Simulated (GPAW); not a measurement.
Cd2SeS:

```
Cd Se S
1.0
     4.29765    0.00000    0.00000
    -2.14883    3.72188    0.00000
     0.00000    0.00000    7.00787
Cd Se S
2 1 1
Direct
  0.33333 0.66667 0.00964
  0.00000 0.00000 0.49023
  0.33333 0.66667 0.62575
  0.00000 0.00000 0.12238
```

The cell comes from a database or a generator and needn't be the stable form of this composition.

Program: GPAW 26.7.0. Alike in all runs: no spin polarisation; cell as given; cutoff (eV) 600; smearing fermi-dirac 0.05 eV.

Question: Order these runs on this cell by their band gap on the k mesh, lowest first.
A. level PBE; potentials or basis GPAW PAW data sets (gpaw-data 1.2.1), pw; k mesh 7 × 7 × 4
B. level r2SCAN; potentials or basis GPAW PAW data sets (gpaw-data 1.2.1), pw; k mesh 6 × 6 × 3; band path GMKGALHA,LM,KH; band points 80
C. level TB-mBJ; potentials or basis GPAW PAW data sets for LDA (gpaw-data 1.2.1), pw; k mesh 6 × 6 × 4

Answer: A (0.67 eV), B (1.12 eV), C (2.06 eV).

Caveats: a model potential gives levels but no total energy (some runs).

Wall-clock times with 4 atoms in the input: PBE single point, 53 s; TB-mBJ single point, 3.2 min; r2SCAN band structure, 7.2 min. They ran on one thread of Arm Neoverse V2. This isn't a like-for-like benchmark. The hosts were shared, so the times are rough.
